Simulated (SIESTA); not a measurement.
Crystal: NiH2O2.

```xyz
5
Lattice="3.1268 0.0000 0.0000 -1.5634 2.7079 0.0000 0.0000 0.0000 4.6060" Properties=species:S:1:pos:R:3 pbc="T T T"
Ni    0.0000    0.0000    0.0000
O     1.5634    0.9026    3.6143
O     0.0000    1.8053    0.9917
H     1.5634    0.9026    2.5163
H     0.0000    1.8053    2.0897
```

Base run:

- Program: SIESTA 5.4.2
- Functional: PBEsol
- Potentials or basis: PseudoDojo 0.4 standard (PBEsol files)
- Basis: DZP (energy shift 0.003 Ry; two zetas on semicore shells)
- Grid cutoff: 800 Ry
- Energy shift: 0.003 Ry
- k mesh: 10 × 10 × 6
- Occupations: fermi-dirac, width 0.05 eV
- Spin: collinear spin, ferromagnetic start
- Starting moments: [1.0, 0.0, 0.0, 0.0, 0.0] μB

Its results: band gap on the k mesh 0.74 eV, indirect (least direct gap 1.11 eV); pressure -12.1 GPa; net moment 2.00 μB per cell; site moments Ni +1.57; O +0.20; H +0.01 μB; largest force 3.147 eV/Å.

**Question.** The run is repeated on the same cell with these changes: functional from PBEsol to LDA; potentials or basis from PseudoDojo 0.4 standard (PBEsol files) to PseudoDojo 0.4 standard (LDA files). What comes out?

**Answer.** Band gap on the k mesh 0.43 eV, indirect (least direct gap 0.81 eV); pressure -17.0 GPa; net moment 2.00 μB per cell; site moments Ni +1.55; O +0.22; H +0.01 μB; largest force 2.873 eV/Å.

Caveats: short orbitals over semicore shells can move pressures by several GPa; the basis of atomic orbitals isn't converged, which shifts pressures, moduli and gaps; a cell with one magnetic atom can't hold antiferromagnetic order, which such compounds often take; forces of over 1 eV/Å show positions far from the minimum, so gaps and moduli don't describe the material at rest.

A k mesh can miss the band edges.

Wall times with 5 atoms in the input: PBEsol band structure, 2.7 min; LDA band structure, 2.9 min. They ran on one thread of Intel Xeon Platinum 8259CL (Skylake/Cascade Lake). Launch command of the longer: `siesta < NiH2O2.fdf > NiH2O2.out 2>&1`. This isn't a like-for-like benchmark. The hosts were shared, so the times are rough.
